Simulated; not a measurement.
AlIr:

```
Ir Al
1.0
     2.99455    0.00000    0.00000
     0.00000    2.99455    0.00000
     0.00000    0.00000    2.99455
Ir Al
1 1
Direct
  0.50000 0.50000 0.50000
  0.00000 0.00000 0.00000
```

The cell comes from a database or a generator and needn't be the stable form of this composition.

| Property | Result |
| --- | --- |
| Program | unnamed code |
| Task | relaxation of cell and atoms |
| Functional | BLYP |
| Dispersion | D3(BJ) |
| Potentials or basis | all-electron LAPW, scalar-relativistic |
| Basis error allowed | 0.001 eV/atom |
| k mesh | 9 × 9 × 9 |
| Occupations | fermi-dirac, width 0.05 eV |
| Spin | no spin polarisation |

At the start: volume 13.43 Å³/atom.

Problem. How do energy, volume and symmetry change on relaxing?

Solution. Over 5 steps the energy falls by 2.8 meV/atom and the volume is 13.20 Å³/atom (-1.7 %); space group Pm-3m (No. 221, to 0.05 Å).

Step by step:
```
step  energy change (eV)  largest force (eV/Å)  volume (Å³)
   1              0.0000                0.0000        26.85
   2             -0.0046                0.0000        26.22
   3             -0.0056                0.0000        26.41
   4             -0.0056                0.0000        26.41
   5             -0.0056                0.0000        26.41
```

Final structure:
```yaml
crystal:
  lattice:
    - [2.97783, 0.00000, 0.00000]
    - [0.00000, 2.97783, 0.00000]
    - [0.00000, 0.00000, 2.97783]
  atoms:
    - { symbol: Ir, position: [0.50000, 0.50000, 0.50000] }
    - { symbol: Al, position: [0.00000, 0.00000, 0.00000] }
```

Cost: the BLYP+D3(BJ) cell relaxation behind this (2 atoms in its input) took 24 s on one thread of Arm Neoverse V2, with a peak memory of 0.32 GiB. Command: `dft run input.yaml --threads 1 --pin off --max-ram 3072MiB --backend cpu --events-out ev --progress --plain --runs-dir out`. The host was shared, and the program was a development build.
